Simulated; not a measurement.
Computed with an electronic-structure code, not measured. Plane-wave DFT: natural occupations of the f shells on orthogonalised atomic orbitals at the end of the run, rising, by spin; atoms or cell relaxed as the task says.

```
cell
1.0
     0.0000    8.1704    0.0000
    -8.1704    0.0000    0.0000
     4.0852   -4.0852    6.9133
Tb Sr Cl F
1 7 8 8
Direct
  0.6468 0.3968 0.7937
  0.1493 0.3993 0.7986
  0.6493 0.8993 0.7986
  0.1496 0.8996 0.7991
  0.6006 0.3506 0.2007
  0.1001 0.3506 0.2007
  0.6006 0.8501 0.2007
  0.1001 0.8501 0.2007
  0.8202 0.5702 0.6449
  0.3246 0.5702 0.6449
  0.8202 0.0746 0.6449
  0.3246 0.0746 0.6449
  0.4293 0.1793 0.3585
  0.9279 0.1779 0.3559
  0.4279 0.6779 0.3559
  0.9299 0.6799 0.3597
  0.7497 0.7478 0.9995
  0.2500 0.7499 0.9999
  0.7497 0.2517 0.9995
  0.2500 0.2500 0.9999
  0.5017 0.4997 0.9995
  0.9978 0.4997 0.9995
  0.5000 0.0000 0.9999
  0.9999 0.0000 0.9999
```

Starting moments (μB): Tb 6; others 0.

| quantity | value |
| --- | --- |
| cell charge | 1 e |
| spin | collinear |
| scf start | searched state |
| lower state search | off |
| functional | PBEsol |
| wave cutoff | 420 eV |
| k mesh | 2, 2, 2 |
| k shift | 0, 0, 0 mesh steps |
| gaussian smearing | 0.02 eV |
| task | relax atoms |

| hubbard element | hubbard shell | hubbard u eff (eV) |
| --- | --- | --- |
| Tb | f | 6 |

Q: How are the f shells occupied at the end?

A: 

```csv
shell atom,shell element,shell spin,shell occupation 1 (e),shell occupation 2 (e),shell occupation 3 (e),shell occupation 4 (e),shell occupation 5 (e),shell occupation 6 (e),shell occupation 7 (e)
1,Tb,up,0.99,0.99,0.99,0.99,1,1,1
1,Tb,down,0,0.01,0.01,0.01,0.01,0.01,1
```

Caveats: open f or d shells may hold a state above the lowest; the supercell is small; a known weakness of the program can leave open 4f or 5f shells on a higher state.

Run times: 5 timed runs behind this needed 3 to 68 s of wall time each (median 7.2 s), on 8 threads of Arm Neoverse V1. Among them: PBEsol single point (24 atoms), 3 s; PBEsol cell relaxation (6 atoms), 7.2 s; PBEsol phonon run, 23 s; PBEsol+U relaxation (24 atoms), 68 s. Launch command: `dft run input.yaml --threads 8 --pin off --max-ram 14336MiB --backend cpu --events-out ev --progress --plain --runs-dir out`. Each time covers all that its run computed. The hosts were shared, and the program was a development build.
